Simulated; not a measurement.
## PH₆NO₄ — ¹⁷O NMR of the central transition

Cell: a computed structure from the Materials Project (it need not be an observed phase).

Space group Fdd2 (No. 43); a = 10.5922, b = 10.6866, c = 7.7522 Å.

```
site  Wyckoff  site symmetry       x       y       z
  H1      16b              1  0.8153  0.2021  0.1733
  H2      16b              1  0.5479  0.4360  0.5752
  H9      16b              1  0.4335  0.7915  0.6280
   P       8a            ..2  0.2500  0.7500  0.7591
   N       8a            ..2  0.7500  0.2500  0.2486
 O17      16b              1  0.3662  0.7181  0.6372
 O18      16b              1  0.5318  0.3824  0.1130
```

One atom of each set is listed; the run and its k-mesh use a cell of 24 atoms with edges of 6.60, 6.56, 7.52 Å.

Computed with an electronic-structure code: DFT, r2SCAN, plane waves and PAW, scalar-relativistic, 500 eV cutoff, Γ-centred 4×4×4 k-points, Fermi–Dirac smearing 0.02 eV.

¹⁷O has I = 5/2 and Q = -25.58 mb (Pyykkö 2018); at 23.5 T its Larmor frequency is ν₀ = 135.7 MHz. Only the quadrupole interaction is simulated: positions count from each site's isotropic chemical shift, and J coupling is left out, as are shift anisotropy and dipolar coupling, which fast spinning averages.

Simulated pattern of one O site (fast magic-angle spinning, Gaussian broadening 0.09 kHz):

offset (kHz), height and a bar:
```
   -3.514          0 
   -3.402          1 
   -3.289          8 ##
   -3.176          8 ##
   -3.063          8 ###
   -2.950          9 ###
   -2.837          9 ###
   -2.724          9 ###
   -2.611         10 ###
   -2.498         14 ####
   -2.385         34 ##########
   -2.272         40 ############
   -2.160         45 ##############
   -2.047         55 ################
   -1.934         87 ##########################
   -1.821         92 ###########################
   -1.708         71 #####################
   -1.595         65 ###################
   -1.482         62 ###################
   -1.369         62 ###################
   -1.256         63 ###################
   -1.143         66 ####################
   -1.031         73 ######################
   -0.918         91 ###########################
   -0.805        100 ##############################
   -0.692         75 #######################
   -0.579         64 ###################
   -0.466         57 #################
   -0.353         53 ################
   -0.240         37 ###########
   -0.127          3 #
   -0.014          0
```

Task: Which |C_Q| and η does the pattern imply?

Result: The pattern spans 3.15 kHz before broadening and its centre of gravity is at -1.37 kHz, which fixes P_Q; the places of the horns and steps fix η. That gives P_Q = 5.56 MHz, |C_Q| = 5.46 MHz and η = 0.34, the values that the calculation gives site O18 (1 P at 1.53 Å; also 2 H at 1.43–1.91 Å). The other sites have |C_Q| = 6.50 MHz. The sign of C_Q can't be read from the pattern.

At O18 V_zz points along its bond to P (within 7°).

The largest force is 0.6 eV/Å, so the atoms aren't at the calculated equilibrium and relaxing them would move these values.

Run time: a run of the calculation behind this (24 atoms in its input) took 72 s of wall time on one thread of Arm Neoverse V1. Launch command: `dft run input.yaml --threads 1 --pin off --max-ram 2560MiB --backend cpu --events-out ev --progress --plain --runs-dir out`. The host was shared with other jobs. The program was a development build.
